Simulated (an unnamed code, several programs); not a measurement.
MgSe (P6_3mc) from a database of computed structures, relaxed with PBE in the unnamed code (plane waves, PAW): the symmetry is P6_3mc (No. 186, hexagonal); a = 4.256 Å, c = 6.865 Å in the conventional setting, 26.92 Å³ an atom. Mg is surrounded by 4 Se at 2.59–2.60 Å; Se is surrounded by 4 Mg at 2.59–2.60 Å. The cell was then scaled with its shape and fractional coordinates held, which makes it stiffer than a relaxed compression. Spin-unpolarised throughout; all numbers are computed.

| V (Å³/atom) | E (meV/atom) |
| --- | --- |
| 25.302 | 15.43 |
| 26.918 | 0.00 |
| 27.725 | 3.09 |
| 28.533 | 12.04 |

Question: Pass a cubic E = c₀ + c₁u + c₂u² + c₃u³, with u = V − 27.119 Å³, through these points.

Answer: c₀ = 0.17, c₁ = +1.867, c₂ = 5.069, c₃ = -0.3198 (meV and Å³).

Question: Where is the minimum, and what bulk modulus follows?

Answer: dE/du = 0 at u = -0.181, so V₀ = 26.94 Å³. B = V₀ d²E/dV² = 26.94 × (2c₂ + 6c₃u) = 26.94 × 10.486 = 282 meV/Å³, and 1 meV/Å³ is 0.16022 GPa: 45 GPa. A third-order Birch-Murnaghan fit to all five points gives 26.94 Å³ and 45 GPa.

Question: Predict the energy and the pressure at the withheld volume, 26.110 Å³.

Answer: With u = -1.009: E ≈ 3.78 meV and P = −dE/dV ≈ +1.50 GPa. The run gives 3.74 meV and, from its stress, +1.49 GPa.

Timing: 5 of the runs behind this (PBE single point; inputs of 4 atoms) took 2.5 to 2.7 s of wall time each (median 2.5 s), on 2 threads of Arm Neoverse V2. Launch command: `dft run input.yaml --threads 2 --pin off --max-ram 2764MiB --backend cpu --events-out ev --progress --plain --runs-dir out`. The hosts were shared, so the times are rough. The unnamed code was a development build.
